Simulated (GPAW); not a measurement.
TiAs: relaxation of cell and atoms with LDA

TiAs:

```
As Ti
1.0
     3.65000    0.00000    0.00000
    -1.82500    3.16099    0.00000
     0.00000    0.00000   12.30000
As Ti
4 4
Cartesian
  1.8250 1.0537 3.0750
  0.0000 2.1073 9.2250
  0.0000 0.0000 6.1500
  0.0000 0.0000 0.0000
  1.8250 1.0537 10.7625
  0.0000 2.1073 4.6125
  1.8250 1.0537 7.6875
  0.0000 2.1073 1.5375
```

```yaml
Program: GPAW 26.7.0
Task: relaxation of cell and atoms
Functional: LDA
Potentials_or_basis: the program's PAW data sets (release 1.2.1) made for this functional
Cutoff: 600 eV
Basis: pw
k_mesh: 5 × 5 × 2
Occupations: fermi-dirac, width 0.05 eV
Spin: no spin polarisation
Maxiter: 150
Optimizer: LBFGS
Fmax: 0.02 eV/Å
Max_steps: 100
Convergence: density=1e-06 energy=1e-06 eigenstates=1e-10
```

```
Relaxed volume                         : 16.36 Å³/atom
Relaxed cell                           : a = 3.570 Å, b = 3.570 Å, c = 11.860 Å, α = 90.00°, β = 90.00°, γ = 120.00°
Space group after relaxing (to 0.05 Å) : P6_3/mmc (No. 194)
Energy gained by relaxing              : 68.9 meV/atom
Ionic steps                            : 15
Pressure after relaxing                : -0.1 GPa
Largest force after relaxing           : 0.005 eV/Å
Band gap on the k mesh                 : none (metal or under the smearing width)
```

Forces on the atoms (eV/Å):
```
As   0.000  0.000  0.000
As   0.000  0.000  0.000
As   0.000  0.000  0.000
As   0.000  0.000  0.000
Ti   0.000  0.000  0.005
Ti   0.000  0.000  0.005
Ti   0.000  0.000 -0.005
Ti   0.000  0.000 -0.005
```

Step by step:
```tsv
step	energy change (eV)	largest force (eV/Å)	pressure (GPa)	volume (Å³)
1	0.0000	0.8308	-9.00	141.91
2	-0.0795	0.7892	-8.62	141.16
3	-0.4199	1.0297	-0.31	131.59
4	-0.5092	0.0973	-3.86	134.67
5	-0.5226	0.2225	-2.95	133.73
6	-0.5366	0.2857	-1.56	132.34
7	-0.5460	0.2063	-0.24	131.05
8	-0.5490	0.0554	0.28	130.54
9	-0.5495	0.0005	0.15	130.66
10	-0.5498	0.0103	0.06	130.74
11	-0.5500	0.0195	-0.03	130.83
12	-0.5508	0.0299	-0.16	130.96
13	-0.5514	0.0320	-0.23	131.05
14	-0.5517	0.0195	-0.17	131.01
15	-0.5516	0.0052	-0.05	130.91
```

Final structure:
```
CELL_PARAMETERS angstrom
3.57003 0.00000 0.00000
-1.78501 3.09174 0.00000
0.00000 0.00000 11.86002
ATOMIC_POSITIONS crystal
As 0.66667 0.33333 0.25000
As 0.33333 0.66667 0.75000
As 0.00000 0.00000 0.50000
As 0.00000 0.00000 0.00000
Ti 0.66667 0.33333 0.88317
Ti 0.33333 0.66667 0.38317
Ti 0.66667 0.33333 0.61683
Ti 0.33333 0.66667 0.11683
```

Levels at points of the mesh, in eV from the Fermi level:
```csv
k point,band 30,band 31,band 32,band 33,band 34,band 35,band 36,band 37,band 38,band 39
"(0.00, 0.00, 0.00)",-0.77,-0.24,-0.24,-0.13,-0.13,0.50,0.50,0.60,0.60,0.76
"(0.00, 0.00, 0.50)",-0.89,-0.89,-0.89,-0.07,-0.07,-0.07,-0.07,0.83,0.83,1.07
```

Run time: 13 min on 1 thread of AMD EPYC 7B13 (Zen 3), with other jobs on the host, peak memory 0.42 GiB.

Caveat: the k mesh is coarse (spacing up to 0.40 Å⁻¹), so the values aren't converged; the real-space grid changes only in steps as the cell moves. LDA usually gives volumes a few per cent too small.
